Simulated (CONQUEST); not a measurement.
Crystal: BAs.

```
CELL_PARAMETERS angstrom
3.37785 0.00000 0.00000
0.00000 3.37785 0.00000
0.00000 0.00000 4.77700
ATOMIC_POSITIONS crystal
As 0.00000 0.50000 0.25000
As 0.50000 0.00000 0.75000
B 0.00000 0.00000 0.00000
B 0.50000 0.50000 0.50000
```

```yaml
Program: CONQUEST 1.3
Task: single point
Functional: PBE
Potentials_or_basis: PseudoDojo NC PBE, SZ, grid cutoff 120 Ha
k_mesh: 8 × 8 × 6
Occupations: fermi-dirac, width 0.05 eV
Spin: no spin polarisation
```

On this cell: pressure 12.3 GPa; largest force zero by symmetry; band gap on the k mesh 3.04 eV.

The same run follows on a disturbed copy (atoms moved at random, drawn with an rms of 0.05 Å):

```
CELL_PARAMETERS angstrom
3.37785 0.00000 0.00000
0.00000 3.37785 0.00000
0.00000 0.00000 4.77700
ATOMIC_POSITIONS crystal
As 0.48130 0.00002 0.74960
As 0.98130 0.50002 0.24960
B 0.47566 0.51279 0.49052
B 0.97566 0.01279 0.99052
```

**Question.** What changes?

**Answer.** The energy moves by +22.3 meV/atom; pressure 12.7 GPa; largest force 1.335 eV/Å; band gap on the k mesh 2.40 eV.

Forces on the atoms (eV/Å):
```
As  -0.507  0.834 -0.911
As  -0.507  0.834 -0.911
B    0.478 -0.834  0.910
B    0.478 -0.834  0.910
```

Caveats: the atomic basis is small; the basis of atomic orbitals isn't converged, which shifts pressures, moduli and gaps; the run breaks the cell's symmetry a little (some runs).

A k mesh can miss the band edges.

Of two timed runs behind this (PBE single point), the shorter took 19 s of wall time and the longer 30 s, on one thread of AMD EPYC 7R43 (Zen 3) or Intel Xeon Platinum 8375C (Ice Lake). Launch command of the longer: `OMP_NUM_THREADS=1 Conquest`. The hosts were shared with other jobs.
